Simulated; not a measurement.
## A run on Ga$_{2}$AsP that went wrong

Someone meant to compute Ga$_{2}$AsP with PBEsol, plane waves and PAW and wrote this input.

```yaml
crystal:
  lattice:
    - [1.965109438, 1.134556463, 6.4172648725]
    - [-1.965109438, 1.134556463, 6.4172648725]
    - [0.0, -2.2691129261, 6.4172648725]
  atoms:
    - { symbol: Ga, position: [0.0, 0.0, 19.2047] }
    - { symbol: Ga, position: [0.0, 0.0, 9.6739] }
    - { symbol: P, position: [0.0, 0.0, 12.0328] }
    - { symbol: As, position: [0.0, 0.0, 2.4052] }
basis:
  ecutwfc: 420
kpoints:
  mp_grid: { grid: [6, 6, 6] }
hamiltonian:
  xc: pbesol
scf:
  occupations: { method: gaussian, width: 0.1 }
  max_iter: 78
output:
  forces: true
  stress: true
  eigenvalues: true
```

Command:

```bash
dft run input.yaml --threads 1 --pin off --max-ram 2560MiB --backend cpu --events-out ev --progress --plain --runs-dir out
```

From the log (HF is the Harris–Foulkes energy, dr2 the density residual in eV):

```text
Crystal: 4 atoms, lattice volume = 85.845 Å³
Basis set: ecut = 420 eV, 1701 PW (Γ), FFT grids on a1−a3, a2−a3, a3, exchange–correlation on 54×54×96 points (8 copies of the dense FFT grid, shifted against one another)
Bands: 28, of which v1, the nominal top of the filled ones, is band 23 counted from 1 (22 counted from 0)
Symmetry: 2 space group operations
Space group: Cm (ITA 8), of the structure as read, at distance tolerance 4.4e-5 Å
k-points: 68 of 216 (time reversal used)
PAW frozen core: Ga, regenerated for the run's functional, and the local potential with it (the file was generated under x = pbe(κ = 0.804, μ = 0.2195), c = pbe(β = 0.0667))
PAW frozen core: P, regenerated for the run's functional, and the local potential with it (the file was generated under x = pbe(κ = 0.804, μ = 0.2195), c = pbe(β = 0.0667))
PAW frozen core: As, regenerated for the run's functional, and the local potential with it (the file was generated under x = pbe(κ = 0.804, μ = 0.2195), c = pbe(β = 0.0667))
Initial density: superposition of atomic densities, corrected by the library's trained network
SCF iter   1: HF=-13026.810030 eV  Δρ=2.31e-1  dr2=2.09e2
SCF iter   2: HF=-13031.765220 eV  Δρ=2.92e-1  dr2=2.90e2
SCF iter   3: HF=-12976.901173 eV  Δρ=6.36e-2  dr2=6.45e0
SCF iter   4: HF=-12975.746324 eV  Δρ=2.74e-2  dr2=1.94e0
   ...
SCF iter   9: HF=-12975.360914 eV  Δρ=7.70e-5  dr2=4.33e-6
SCF iter  10: HF=-12975.360920 eV  Δρ=2.03e-5  dr2=9.45e-7
SCF iter  11: F=-12975.360919 eV  HF=-12975.360919 eV  Δρ=5.83e-6  dr2=3.17e-8
SCF 1 converged in 11 iterations: F = -12975.360919 eV  dr2 = 3.17e-8
SCF converged after 11 iterations
Free energy (F): -12975.360919 eV
E sigma→0 (E₀):  -12975.359809 eV
Entropy (-TS):   -0.002220 eV (-0.555 meV/atom)
Fermi energy:    7.523465 eV
--- Forces (eV/Å), atoms counted from 1 ---
  atom   1  Ga     0.00000000    -8.18460095    23.15996591
  atom   2  Ga     0.00000000    -4.99410288    14.01927281
  atom   3  P      0.00000000    43.03423772  -121.62995923
  atom   4  As     0.00000000   -29.85540330    84.45065420
--- Stress (GPa, compression-positive) ---
        1.372622       0.000000       0.000000
        0.000000      65.725079    -182.861587
        0.000000    -182.861603     511.911907
  P = ⅓ Tr σ = 193.0032 GPa (1930.032 kbar)
```

Problem. Which fault does the input hold?
A. A Hubbard U on a species that isn't in the cell
B. A smearing wider than the gap allows
C. Spin-orbit coupling without non-collinear spin
D. Cartesian positions typed as fractional ones
E. A charge on a gapped cell under fixed occupations

Solution. D. The positions, taken modulo the cell, no longer form the crystal. The cure is fractional positions.

The change to the input (which also takes the mesh and smearing and iteration limit of the reference run):

```diff
 crystal:
   atoms:
-    - { symbol: Ga, position: [0.0, 0.0, 19.2047] }
-    - { symbol: Ga, position: [0.0, 0.0, 9.6739] }
-    - { symbol: P, position: [0.0, 0.0, 12.0328] }
-    - { symbol: As, position: [0.0, 0.0, 2.4052] }
+    - { symbol: Ga, position: [0.9975557, 0.9975557, 0.9975557] }
+    - { symbol: Ga, position: [0.50249104, 0.50249104, 0.50249104] }
+    - { symbol: P, position: [0.62501978, 0.62501978, 0.62501978] }
+    - { symbol: As, position: [0.12493347, 0.12493347, 0.12493347] }
 kpoints:
-  mp_grid: { grid: [6, 6, 6] }
+  mp_grid: { grid: [12, 12, 12] }
 scf:
-  occupations: { method: gaussian, width: 0.1 }
-  max_iter: 78
+  occupations: { method: gaussian, width: 0.02 }
```

With the mended input the run converges and gives a pressure of -0.40 GPa, a largest force of 0.025 eV/Å, a gap on the mesh of 0.93 eV. The faulty run's energy lay 16.38 eV per atom higher.

The mended run took 46 s on 1 thread of Intel(R) Xeon(R) Platinum 8488C (Sapphire Rapids), with other jobs on the host, peak memory 0.63 GiB.